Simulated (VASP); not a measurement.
# NbH (F-43m) in VASP: a series of runs, part 2 of 2

VASP 6.6.1.

## (3) Relaxation of cell and atoms, PBE

This run uses another cell than the first one, of 11.85 Å³/atom, 1.077 times its volume.

INCAR

```
  PREC = Accurate
  ENCUT = 600
  EDIFF = 1E-6
  ISMEAR = 0
  SIGMA = 0.1
  LREAL = False
  LASPH = True
  NELM = 100
  ALGO = Normal
  ISIF = 3
  LWAVE = False
  LCHARG = False
  GGA = PE
  IBRION = 2
  NSW = 90
  EDIFFG = -0.0325
```

KPOINTS

```
Automatic mesh
0
Gamma
  8 8 8
```

POSCAR

```
NbH
1.0
    0.0000000000      2.2799909903      2.2799909903
    2.2799909903      0.0000000000      2.2799909903
    2.2799909903      2.2799909903      0.0000000000
Nb H
1 1
Direct
    0.0000000000      0.0000000000      0.0000000000
    0.2500000000      0.2500000000      0.2500000000
```

Potentials or basis: VASP PAW PBE potentials, release 64 (Nb_sv, H).

Run with:

```
> cat potpaw_PBE.64/Nb_sv/POTCAR potpaw_PBE.64/H/POTCAR > POTCAR
> mpirun -np 1 vasp_std > vasp.out
```

OUTCAR:

```text
PREC = Accurate
   ENCUT = 600
   EDIFF = 1E-6
   ISMEAR = 0
   LREAL = False
   LASPH = True
   NELM = 100
   ISIF = 3
   GGA = PE
   IBRION = 2
   NSW = 90
   EDIFFG = -0.0325

 ion  position               nearest neighbor table
   1  0.000  0.000  0.000-
   2  0.250  0.250  0.250-

  LATTYP: Found a face centered cubic cell.
 ALAT       =     4.5599819806

  Lattice vectors:

 A1 = (   0.0000000000,   2.2799909903,   2.2799909903)
 A2 = (   2.2799909903,   0.0000000000,   2.2799909903)
 A3 = (   2.2799909903,   2.2799909903,   0.0000000000)

Analysis of symmetry for initial positions (statically):
=====================================================================
 Subroutine PRICEL returns:
 Original cell was already a primitive cell.

 Routine SETGRP: Setting up the symmetry group for a
 face centered cubic supercell.

 Subroutine GETGRP returns: Found 24 space group operations
 (whereof 24 operations were pure point group operations)
 out of a pool of 48 trial point group operations.

The static configuration has the point symmetry T_d .

Analysis of symmetry for dynamics (positions and initial velocities):
=====================================================================
 Subroutine PRICEL returns:
 Original cell was already a primitive cell.

 Routine SETGRP: Setting up the symmetry group for a
[... 165 lines left out ...]
  Total       -1.6838532     -1.6838532     -1.6838532      0.0000000      0.0000000      0.0000000
  in kB     -113.8113100   -113.8113100   -113.8113100      0.0000000      0.0000000      0.0000000
  external PRESSURE =    -113.8113100 kB  Pullay stress =       0.0000000 kB
[... 23 lines left out ...]
--------------------------------------- Ionic step        2  -------------------------------------------

 number of electron      14.0000000 magnetization

 E-fermi :  10.1803     XC(G=0): -12.2225

 val. band max:       10.1735127003   @ k =  -0.1250   0.1250   0.0000
 cond. band min:      10.1840842031   @ k =   0.1250   0.1250   0.0000
 fundamental gap:      0.0105715028
 Fermi energy:        10.1803293850

 k-point     1 :       0.0000    0.0000    0.0000
  band No.  band energies     occupation
      1     -44.7198      2.00000
      2     -20.3052      2.00000
      3     -20.3052      2.00000
      4     -20.3052      2.00000
      5       1.1621      2.00000
      6       9.7765      2.00000
      7       9.7765      2.00000
      8       9.7765      2.00000
      9      12.4117      0.00000
     10      12.4117      0.00000
     11      14.8578      0.00000
[... 357 lines left out ...]
--------------------------------------- Ionic step        3  -------------------------------------------

 number of electron      14.0000001 magnetization

 Free energy of the ion-electron system (eV)
  ---------------------------------------------------
  ext. energy  EPLUGINS =         0.00000000
  ---------------------------------------------------
  free energy    TOTEN  =       -13.71677173 eV

  energy without entropy =      -13.70594206  energy(sigma->0) =      -13.71135689

 E-fermi :   9.5749     XC(G=0): -11.9776

 val. band max:        9.5732870860   @ k =   0.1250   0.1250   0.0000
 cond. band min:       9.5835135196   @ k =   0.2500   0.0000   0.0000
 fundamental gap:      0.0102264336
 Fermi energy:         9.5748888979

 k-point     1 :       0.0000    0.0000    0.0000
  band No.  band energies     occupation
      1     -45.4208      2.00000
      2     -21.0633      2.00000
      3     -21.0633      2.00000
      4     -21.0633      2.00000
      5       0.7499      2.00000
      6       9.1925      2.00000
      7       9.1925      2.00000
      8       9.1925      2.00000
      9      11.6555      0.00000
     10      11.6555      0.00000
     11      14.1922      0.00000
[... 351 lines left out ...]
  FREE ENERGIE OF THE ION-ELECTRON SYSTEM (eV)
  ---------------------------------------------------
  free  energy   TOTEN  =       -13.7167717264 eV

  energy  without entropy=      -13.7059420585  energy(sigma->0) =      -13.71135689

 reached required accuracy - stopping structural energy minimisation
```

Wall time 22 s (1 thread of Intel Xeon Platinum 8559C (Emerald Rapids), shared host); peak memory 0.17 GiB.

Results:

| Property | Result |
| --- | --- |
| Free energy | -13.7168 eV |
| Relaxed volume | 10.99 Å³/atom |
| Relaxed cell | a = 3.145 Å, b = 3.145 Å, c = 3.145 Å, α = 60.00°, β = 60.00°, γ = 60.00° |
| Space group after relaxing (to 0.05 Å) | F-43m (No. 216) |
| Energy gained by relaxing | 32.7 meV/atom |
| Ionic steps | 3 |
| Pressure after relaxing | -0.1 GPa |
| Band gap on the k mesh | none (metal or under the smearing width) |

The path:
```
step  energy change (eV)  largest force (eV/Å)  pressure (GPa)  volume (Å³)
   1              0.0000                0.0000          -11.38        23.70
   2             -0.0353                0.0000            9.58        20.93
   3             -0.0653                0.0000           -0.06        21.99
```

Final structure:
```
Nb H
1.0
     0.00000    2.22357    2.22357
     2.22357    0.00000    2.22357
     2.22357    2.22357    0.00000
Nb H
1 1
Direct
  0.00000 0.00000 0.00000
  0.25000 0.25000 0.25000
```

Levels at points of the mesh, in eV from the Fermi level:
```tsv
k point	band 4	band 5	band 6	band 7	band 8	band 9	band 10	band 11
(0.00, 0.00, 0.00)	-30.64	-8.82	-0.38	-0.38	-0.38	2.08	2.08	4.62
(0.50, 0.00, 0.00)	-30.74	-6.96	-0.60	-0.37	-0.37	3.60	3.60	7.14
(0.50, 0.50, 0.00)	-30.91	-6.40	-3.68	0.26	3.69	3.94	3.94	9.12
```
